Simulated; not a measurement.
# Gradients around a point defect in CdI2 with Br replacing I

Defect: Br replacing I, neutral cell, 36 atoms; a supercell of CdI2 (space group P-3m1) built from a Materials Project structure (computed, not necessarily an observed phase), with the ions relaxed around the defect (PBE).

Space group P3m1 (No. 156); a = 8.5774, c = 21.8468 Å, γ = 120.00°.

```csv
site,Wyckoff,site symmetry,x,y,z
Cd1,3d,.m.,0.3313,0.1657,0.3315
Cd2,1b,3m.,0.3333,0.6667,0.3316
Cd5,3d,.m.,0.1666,0.3333,0.6667
Cd7,1c,3m.,0.6667,0.3333,0.6667
Cd9,1a,3m.,0.0000,0.0000,0.0008
Cd10,3d,.m.,0.0002,0.5001,0.0009
I13,3d,.m.,0.1665,0.3330,0.0801
I15,1c,3m.,0.6667,0.3333,0.0799
I17,3d,.m.,0.1667,0.3334,0.4106
I19,1c,3m.,0.6667,0.3333,0.4105
I21,3d,.m.,0.3334,0.1667,0.9217
I22,1b,3m.,0.3333,0.6667,0.9216
I25,3d,.m.,0.3333,0.1667,0.5875
I26,1b,3m.,0.3333,0.6667,0.5874
Br,1a,3m.,0.0000,0.0000,0.2634
I30,3d,.m.,0.9996,0.4998,0.2526
I33,1a,3m.,0.0000,0.0000,0.7459
I34,3d,.m.,0.0000,0.5000,0.7458
```

One atom of each set is listed.

The numbers come from a DFT calculation (PBE, plane waves and PAW, scalar-relativistic, 420 eV cutoff, Γ-centred 3×3×1 k-points, Fermi–Dirac smearing 0.01 eV).

Conventions: |V_zz| ≥ |V_yy| ≥ |V_xx|, η = (V_xx − V_yy)/V_zz, C_Q = eQV_zz/h.

Moments used: Q(79Br) = 308.7 mb; Q(127I) = -688.2 mb. A dash for C_Q marks nuclei without such a moment.

The last gradient column comes from a run on the pure host: its own cell of 9 atoms at the same lattice, PBE, 8×8×2 k-points, ions relaxed with PBE. Small differences can come from the two k-meshes.

**Question.** What gradients do the nuclei at and around the defect feel?

**Answer.** The run is not spin-polarised.

```tsv
site	atoms alike	distance (Å)	to the next image (Å)	V_zz (10²¹ V/m²)	η	C_Q (MHz)	V_zz (η) in the pure host
Br	1	0.00	8.58	-9.25	0.00	-69.0	I -5.49 (0.00)
Cd1	3	2.88	6.73	0.93	0.17	–	0.054 (0.00)
I17	3	4.06	7.30	-5.34	0.16	88.9	-5.60 (0.00)
I30	3	4.30	4.30	-7.18	0.45	119	-5.49 (0.00)
I13	3	4.71	7.68	-5.60	0.02	93.2	-5.64 (0.00)
Cd2	1	5.17	5.17	0.093	0.00	–	0.054 (0.00)
Cd7	1	10.11	10.11	0.061	0.00	–	0.054 (0.00)
I34	3	11.38	11.38	-5.47	0.00	91.1	-5.49 (0.00)
```

The nearest sites are listed, then the nearest (where missing) and the farthest of each element: 8 of 18 sites, with |V_zz| up to 5.99 on the others.

Against the pure host, among the host's own atoms, the gradient tensor moves most on I30 at 4.30 Å, by 2.44 along its most changed direction (V_zz from -5.49 to -7.18); on I34, the farthest listed (11.38 Å), it moves by 0.02.

The impurity has 3 Cd at 2.88 Å.

The defect repeats with the cell of 36 atoms, so it feels its images. I30, Cd2, Cd7 and I34 lie about as near to a second image as to the first, so V_zz and η there (zeros too) aren't those beside a lone defect. The relaxation keeps the site symmetry 3m of the start, so the impurity can move only along its axis; a start off the site could end lower. Without spin–orbit coupling the gradients at and beside I can be off by some per cent, at some sites by more.

The relaxation (4 steps) took 3.4 min of wall time (13 min of CPU time) and 6 GiB at its peak, on 4 threads of Arm Neoverse V2 (aarch64; 8 cores open to the job, memory cap 8.0 GiB, no GPU), a shared host with a load of 0.5 a core.
